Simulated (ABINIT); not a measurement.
# TiSe2 (P-3m1) in ABINIT: further runs, part 2 of 2

ABINIT 10.8.3 (patched build). Earlier steps stand in the parts before.

## Step 3: Single point, PBEsol (cell relaxed)

The COD entry that gives the cell may itself be a prediction, so a difference from it is no test against experiment.

Input file run.abi:

```
# Pseudopotentials
pp_dirpath "./"
pseudos "Se.upf, Ti.upf"

# Structure
acell 6.567001183 6.5670011823 11.1855359189
rprim
     1.0000000000     0.0000000000     0.0000000000
    -0.5000000015     0.8660254029     0.0000000000
     0.0000000000     0.0000000000     1.0000000000
ntypat 2
znucl 34 22
natom 3
typat 1 1 2
xred
     0.6666666700     0.3333333300     0.7391872000
     0.3333333300     0.6666666700     0.2608128000
     0.0000000000     0.0000000000     0.0000000000
chkprim 0
chksymtnons 0
tolsym 1.0e-6

# Plane-wave basis
ecut 43.0

# k points
kptopt 1
ngkpt 7 7 4
nshiftk 1
shiftk 0.0 0.0 0.0

# Exchange and correlation
ixc -116133

# Bands and occupations
nband 27
occopt 3
tsmear 0.00183747

# SCF cycle
nstep 100
tolvrs 1.0e-10

# Output
iomode 3
prtwf 0
prtden 0
prteig 0
prtebands 0
```

Potentials or basis: PseudoDojo NC SR PBEsol v0.4.1 standard.

Command:

```sh
mpirun --bind-to none -np 4 abinit run.abi > log 2>&1
```

run.abo:

```text
.Version 10.8.3 of ABINIT
 Symmetries : space group P-3 m 1 (#164); Bravais hP (primitive hexag.)
================================================================================
 Values of the parameters that define the memory need of the present run
     intxc =       0    ionmov =       0      iscf =       7    lmnmax =       6
     lnmax =       6     mgfft =      72  mpssoang =       3    mqgrid =    3302
     natom =       3  nloc_mem =       1    nspden =       1   nspinor =       1
    nsppol =       1      nsym =      12    n1xccc =    2501    ntypat =       2
    occopt =       3   xclevel =       2
       mpw =        5649          nfft =      115200          nkpt =          28
================================================================================
================================================================================

--------------------------------------------------------------------------------
------------- Echo of variables that govern the present computation ------------
--------------------------------------------------------------------------------
 -outvars: echo values of preprocessed input variables --------
            acell      6.5670011830E+00  6.5670011823E+00  1.1185535919E+01 Bohr
              amu      7.89600000E+01  4.78800000E+01
          chkprim           0
      chksymtnons           0
             ecut      4.30000000E+01 Hartree
              ixc     -116133
         kptrlatt        7    0    0      0    7    0      0    0    4
          kptrlen      4.47421437E+01
            natom           3
            nband          27
            ngfft          40      40      72
             nkpt          28
            nstep         100
             nsym          12
           ntypat           2
           occopt           3
           prtden           0
        prtebands           0
           prteig           0
            prtwf           0
            rprim      1.0000000000E+00  0.0000000000E+00  0.0000000000E+00
                      -5.0000000150E-01  8.6602540290E-01  0.0000000000E+00
                       0.0000000000E+00  0.0000000000E+00  1.0000000000E+00
          spgroup         164
           tolsym      1.00000000E-06
           tolvrs      1.00000000E-10
           tsmear      1.83747000E-03 Hartree
            typat      1  1  2
           xangst      1.7375536822E+00  1.0031770860E+00  4.3753456456E+00
                      -3.3516325731E-09  2.0063541719E+00  1.5437850504E+00
                       0.0000000000E+00  0.0000000000E+00  0.0000000000E+00
            xcart      3.2835005883E+00  1.8957299482E+00  8.2682049764E+00
                      -6.3336676379E-09  3.7914598965E+00  2.9173309425E+00
                       0.0000000000E+00  0.0000000000E+00  0.0000000000E+00
             xred      6.6666666667E-01  3.3333333333E-01  7.3918720000E-01
                       3.3333333333E-01  6.6666666667E-01  2.6081280000E-01
                       0.0000000000E+00  0.0000000000E+00  0.0000000000E+00
            znucl       34.00000   22.00000

================================================================================

 chkinp: Checking input parameters for consistency.

================================================================================
== DATASET  1 ==================================================================

--- !DatasetInfo
iteration_state: {dtset: 1, }
dimensions: {natom: 3, nkpt: 28, mband: 27, nsppol: 1, nspinor: 1, nspden: 1, mpw: 5649, }
cutoff_energies: {ecut:  43.0, pawecutdg:  -1.0, }
electrons: {nelect:   4.40000000E+01, charge:   0.00000000E+00, occopt:   3.00000000E+00, tsmear:   1.83747000E-03, }
meta: {optdriver: 0, ionmov: 0, optcell: 0, iscf: 7, paral_kgb: 0, }
[... 75 lines left out ...]
- [  3.3333E-01,   6.6667E-01,   2.6081E-01, Se]
- [  0.0000E+00,   0.0000E+00,   0.0000E+00, Ti]
cartesian_forces: # hartree/bohr
- [  4.19867247E-26,   7.27231406E-26,  -2.35014827E-06, ]
- [ -4.19867247E-26,  -7.27231406E-26,   2.35014827E-06, ]
- [ -0.00000000E+00,  -0.00000000E+00,  -0.00000000E+00, ]
force_length_stats: {min:   0.00000000E+00, max:   2.35014827E-06, mean:   1.56676551E-06, }
...

 Integrated electronic density in atomic spheres:
 ------------------------------------------------
 Atom  Sphere_radius  Integrated_density
    1        2.00000         13.25129577
    2        2.00000         13.25129577
    3        2.00000          9.47814571
================================================================================

 ----iterations are completed or convergence reached----

 Mean square residual over all n,k,spin=   37.230E-09; max=  16.141E-06
 reduced coordinates (array xred) for    3 atoms
       0.666666666667      0.333333333333      0.739187200000
       0.333333333333      0.666666666667      0.260812800000
       0.000000000000      0.000000000000      0.000000000000
 rms dE/dt=  1.2392E-05; max dE/dt=  2.6288E-05; dE/dt below (all hartree)
    1      -0.000000000000     -0.000000000000      0.000026287668
    2       0.000000000000      0.000000000000     -0.000026287668
    3       0.000000000000      0.000000000000      0.000000000000

 cartesian coordinates (angstrom) at end:
    1      1.73755368215373     1.00317708595897     4.37534564561267
    2     -0.00000000335163     2.00635417191795     1.54378505039055
    3      0.00000000000000     0.00000000000000     0.00000000000000

 cartesian forces (hartree/bohr) at end:
    1      0.00000000000000     0.00000000000000    -0.00000235014827
    2     -0.00000000000000    -0.00000000000000     0.00000235014827
    3     -0.00000000000000    -0.00000000000000    -0.00000000000000
 frms,max,avg= 1.1078705E-06 2.3501483E-06   0.000E+00  0.000E+00  0.000E+00 h/b

 cartesian forces (eV/Angstrom) at end:
    1      0.00000000000000     0.00000000000000    -0.00012084948280
    2     -0.00000000000000    -0.00000000000000     0.00012084948280
    3     -0.00000000000000    -0.00000000000000    -0.00000000000000
 frms,max,avg= 5.6968993E-05 1.2084948E-04   0.000E+00  0.000E+00  0.000E+00 e/A
 length scales=  6.567001183000  6.567001182300 11.185535918900 bohr
              =  3.475107367659  3.475107367289  5.919130696003 angstroms
 Fermi (or HOMO) energy (hartree) =   0.21894   Average Vxc (hartree)=  -0.40614
 Eigenvalues (hartree) for nkpt=  28  k points:
 kpt#   1, nband= 27, wtk=  0.00510, kpt=  0.0000  0.0000  0.0000 (reduced coord)
  -1.88348   -1.52449   -1.52449   -1.52449   -1.52449   -1.52409   -1.52409   -1.52407
  -1.52407   -1.52389   -1.52387   -1.01461   -1.01367   -1.01367   -0.30310   -0.24555
   0.01099    0.13672    0.13672    0.22949    0.23885    0.23885    0.24085    0.24253
   0.24253    0.34574    0.34574
      occupation numbers for kpt#   1
   2.00000    2.00000    2.00000    2.00000    2.00000    2.00000    2.00000    2.00000
   2.00000    2.00000    2.00000    2.00000    2.00000    2.00000    2.00000    2.00000
   2.00000    2.00000    2.00000    0.00639    0.00004    0.00004    0.00001    0.00001
   0.00001    0.00000    0.00000
 prteigrs : prtvol=0 or 1, do not print more k-points.

--- !EnergyTerms
iteration_state     : {dtset: 1, }
comment             : Components of total free energy in Hartree
kinetic             :  1.80067549965282E+02
hartree             :  8.31080911390293E+01
xc                  : -5.66170441916550E+01
Ewald energy        : -1.73266762767449E+02
psp_core            :  7.70203487293980E+00
local_psp           : -2.38132502482038E+02
non_local_psp       : -1.04506848262556E+02
internal            : -3.01645481726447E+02
'-kT*entropy'       : -3.00156410867124E-04
total_energy        : -3.01645781882858E+02
total_energy_eV     : -8.20819988028538E+03
band_energy         : -3.99525221998369E+01
...

 Cartesian components of stress tensor (hartree/bohr^3)
  sigma(1 1)=  3.71977325E-07  sigma(3 2)=  0.00000000E+00
  sigma(2 2)=  3.72018914E-07  sigma(3 1)=  0.00000000E+00
  sigma(3 3)=  3.68869878E-07  sigma(2 1)=  3.07993457E-11

-Cartesian components of stress tensor (GPa)         [Pressure= -1.0914E-02 GPa]
- sigma(1 1)=  1.09439507E-02  sigma(3 2)=  0.00000000E+00
- sigma(2 2)=  1.09451743E-02  sigma(3 1)=  0.00000000E+00
- sigma(3 3)=  1.08525265E-02  sigma(2 1)=  9.06148035E-07

== END DATASET(S) ==============================================================
================================================================================

 -outvars: echo values of variables after computation  --------
            acell      6.5670011830E+00  6.5670011823E+00  1.1185535919E+01 Bohr
           etotal     -3.0164578188E+02
            fcart      4.1986724712E-26  7.2723140596E-26 -2.3501482661E-06
                      -4.1986724712E-26 -7.2723140596E-26  2.3501482661E-06
                      -0.0000000000E+00 -0.0000000000E+00 -0.0000000000E+00
            rprim      1.0000000000E+00  0.0000000000E+00  0.0000000000E+00
                      -5.0000000150E-01  8.6602540290E-01  0.0000000000E+00
                       0.0000000000E+00  0.0000000000E+00  1.0000000000E+00
           strten      3.7197732530E-07  3.7201891407E-07  3.6886987776E-07
                       0.0000000000E+00  0.0000000000E+00  3.0799345700E-11
           xangst      1.7375536822E+00  1.0031770860E+00  4.3753456456E+00
                      -3.3516325731E-09  2.0063541719E+00  1.5437850504E+00
                       0.0000000000E+00  0.0000000000E+00  0.0000000000E+00
             xred      6.6666666667E-01  3.3333333333E-01  7.3918720000E-01
                       3.3333333333E-01  6.6666666667E-01  2.6081280000E-01
                       0.0000000000E+00  0.0000000000E+00  0.0000000000E+00
 Calculation completed.
```

What came out:

```
Free energy                                           : -8208.1999 eV
Pressure                                              : 0.0 GPa
Band gap on the k mesh                                : none (metal or under the smearing width)
Valence electrons inside the program's atomic spheres : Se 13.25; Ti 9.48
```

Levels at points of the mesh, in eV from the Fermi level:
| k point | band 19 | band 20 | band 21 | band 22 | band 23 | band 24 | band 25 | band 26 |
| --- | --- | --- | --- | --- | --- | --- | --- | --- |
| (0.00, 0.00, 0.00) | -2.24 | 0.29 | 0.54 | 0.54 | 0.60 | 0.64 | 0.64 | 3.45 |
| (0.00, 0.00, 0.50) | -2.17 | -2.17 | 0.37 | 0.37 | 0.52 | 0.52 | 1.31 | 3.86 |

## Step 4: Single point, LDA

Input file run.abi:

```
# Pseudopotentials
pp_dirpath "./"
pseudos "Se.upf, Ti.upf"

# Structure
acell 3*1.0
rprim
     6.6820715767     0.0000000000     0.0000000000
    -3.3410357883     5.7868437353     0.0000000000
     0.0000000000     0.0000000000    11.3459156523
ntypat 2
znucl 34 22
natom 3
typat 1 1 2
xred
     0.6666666667     0.3333333333     0.7448000000
     0.3333333333     0.6666666667     0.2552000000
     0.0000000000     0.0000000000     0.0000000000

# Plane-wave basis
ecut 39.0

# k points
kptopt 1
ngkpt 7 7 4
nshiftk 1
shiftk 0.0 0.0 0.0

# Exchange and correlation
ixc 7

# Bands and occupations
nband 27
occopt 3
tsmear 0.00183747

# SCF cycle
nstep 100
tolvrs 1.0e-10

# Output
iomode 3
prtwf 0
prtden 0
prteig 0
prtebands 0
```

Potentials or basis: PseudoDojo NC SR LDA v0.4.1 standard.

Command:

```sh
mpirun --bind-to none -np 4 abinit run.abi > log 2>&1
```

run.abo:

```text
.Version 10.8.3 of ABINIT
 Symmetries : space group P-3 m 1 (#164); Bravais hP (primitive hexag.)
================================================================================
 Values of the parameters that define the memory need of the present run
     intxc =       0    ionmov =       0      iscf =       7    lmnmax =       6
     lnmax =       6     mgfft =      64  mpssoang =       3    mqgrid =    3190
     natom =       3  nloc_mem =       1    nspden =       1   nspinor =       1
    nsppol =       1      nsym =      12    n1xccc =    2501    ntypat =       2
    occopt =       3   xclevel =       1
       mpw =        5126          nfft =      102400          nkpt =          28
================================================================================
================================================================================

--------------------------------------------------------------------------------
------------- Echo of variables that govern the present computation ------------
--------------------------------------------------------------------------------
 -outvars: echo values of preprocessed input variables --------
            acell      1.0000000000E+00  1.0000000000E+00  1.0000000000E+00 Bohr
              amu      7.89600000E+01  4.78800000E+01
             ecut      3.90000000E+01 Hartree
              ixc           7
         kptrlatt        7    0    0      0    7    0      0    0    4
          kptrlen      4.53836626E+01
            natom           3
            nband          27
            ngfft          40      40      64
             nkpt          28
            nstep         100
[... 187 lines left out ...]
non_local_psp       : -1.01413964453879E+02
internal            : -3.01833295058385E+02
'-kT*entropy'       : -3.40706276625279E-04
total_energy        : -3.01833635764662E+02
total_energy_eV     : -8.21331164482095E+03
band_energy         : -4.09240050323187E+01
...

 Cartesian components of stress tensor (hartree/bohr^3)
  sigma(1 1)=  1.94343072E-04  sigma(3 2)=  0.00000000E+00
  sigma(2 2)=  1.94343072E-04  sigma(3 1)=  0.00000000E+00
  sigma(3 3)=  1.51658540E-04  sigma(2 1)= -1.43098863E-13

-Cartesian components of stress tensor (GPa)         [Pressure= -5.2992E+00 GPa]
- sigma(1 1)=  5.71777057E+00  sigma(3 2)=  0.00000000E+00
- sigma(2 2)=  5.71777057E+00  sigma(3 1)=  0.00000000E+00
- sigma(3 3)=  4.46194830E+00  sigma(2 1)= -4.21011389E-09

== END DATASET(S) ==============================================================
================================================================================

 -outvars: echo values of variables after computation  --------
            acell      1.0000000000E+00  1.0000000000E+00  1.0000000000E+00 Bohr
           etotal     -3.0183363576E+02
            fcart     -2.1911256461E-28 -1.1778023622E-28  5.2808075489E-03
                       2.1659402939E-28  1.1923431321E-28 -5.2808075489E-03
                       2.5185352254E-30 -1.4540769904E-30 -0.0000000000E+00
            rprim      6.6820715767E+00  0.0000000000E+00  0.0000000000E+00
                      -3.3410357883E+00  5.7868437353E+00  0.0000000000E+00
                       0.0000000000E+00  0.0000000000E+00  1.1345915652E+01
           strten      1.9434307154E-04  1.9434307170E-04  1.5165854003E-04
                       0.0000000000E+00  0.0000000000E+00 -1.4309886267E-13
           xangst      1.7679999988E+00  1.0207552752E+00  4.4717791970E+00
                       1.7639177287E-11  2.0415105505E+00  1.5322207990E+00
                       0.0000000000E+00  0.0000000000E+00  0.0000000000E+00
             xred      6.6666666667E-01  3.3333333333E-01  7.4480000000E-01
                       3.3333333333E-01  6.6666666667E-01  2.5520000000E-01
                       0.0000000000E+00  0.0000000000E+00  0.0000000000E+00
 Calculation completed.
```

What came out:

| Item | Value |
| --- | --- |
| Free energy | -8213.3116 eV |
| Pressure | -5.3 GPa |
| Largest force | 0.272 eV/Å |
| Band gap on the k mesh | none (metal or under the smearing width) |
| Valence electrons inside the program's atomic spheres | Se 13.26; Ti 9.46 |

Forces in eV/Å, atoms in the order of the input:
```
Se   0.000  0.000  0.272
Se   0.000  0.000 -0.272
Ti   0.000  0.000  0.000
```

## Step 5: The runs side by side

| task | level | potentials or basis | cell | cutoff (eV) | cell freedom (optcell) | optimiser (ionmov) | cutoff smearing ecutsm (Ha) | force stop (Ha/bohr) | gap on the mesh (eV) | pressure (GPa) |
| --- | --- | --- | --- | --- | --- | --- | --- | --- | --- | --- |
| relaxation of cell and atoms | PBEsol | PseudoDojo NC SR PBEsol v0.4.1 standard | relaxed | 1170 | 2 | 2 | 0.5 | 2e-05 | none | 0.0 |
| single point | PBEsol | PseudoDojo NC SR PBEsol v0.4.1 standard | cell relaxed | 1170 | - | - | - | - | none | 0.0 |
| single point | LDA | PseudoDojo NC SR LDA v0.4.1 standard | as given | 1061 | - | - | - | - | none | -5.3 |

Alike in all rows: no spin polarisation; k mesh 7 × 7 × 4; smearing fermi-dirac 0.05 eV.

Caveats: this functional lacks dispersion, which binds the layers, so the pressure and a relaxed spacing across them are unreliable (some runs).

Total energies depend on the potentials used, so only differences within one code and one set of settings carry meaning.
